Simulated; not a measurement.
Computed with an electronic-structure code, DFT PBE, scalar-relativistic, plane waves, PAW.

Cutoff 420 eV; k points 8×8×8 on the computed 6-atom cell (Γ-centred); Gaussian smearing, width 0.10 eV; no spin polarisation.

```yaml
crystal:
  lattice:
    - [2.19386, -8.09618, -0.06143]
    - [2.33739, 8.13585, 0.10251]
    - [0.04018, 0.04432, 4.54349]
  atoms:
    - { symbol: Y, position: [0.89379, 0.09198, 0.74837] }
    - { symbol: Y, position: [0.09051, 0.88771, 0.24820] }
    - { symbol: Pb, position: [0.57226, 0.42873, 0.74609] }
    - { symbol: Pb, position: [0.43724, 0.57847, 0.24502] }
    - { symbol: Pb, position: [0.25975, 0.76785, 0.76604] }
    - { symbol: Pb, position: [0.74646, 0.24528, 0.24628] }
```

**Question.** Is this geometry at equilibrium? Which atom feels the largest force?

**Answer.** It isn't. Atom 2 (Y) feels (0.26, 0.70, 0.03) eV/Å, 0.752 eV/Å in size.

**Question.** Give all forces and the stress.

**Answer.**
```tsv
atom	Fx	Fy	Fz
Y1	0.350	-0.435	-0.088
Y2	0.265	0.703	0.026
Pb3	-0.231	0.394	0.089
Pb4	-0.310	-0.299	0.048
Pb5	-0.271	-0.300	-0.296
Pb6	0.197	-0.064	0.221
```
Stress (GPa, compression positive):
```
 2.11 -0.66 -0.76
-0.66  3.55 -0.59
-0.76 -0.59  1.87
```

Spin–orbit coupling is left out, which can shift energies with elements as heavy as these.

The PBE single point behind this (6 atoms in its input) needed 81 s of wall time on one thread (processor not recorded). The program was a development build.
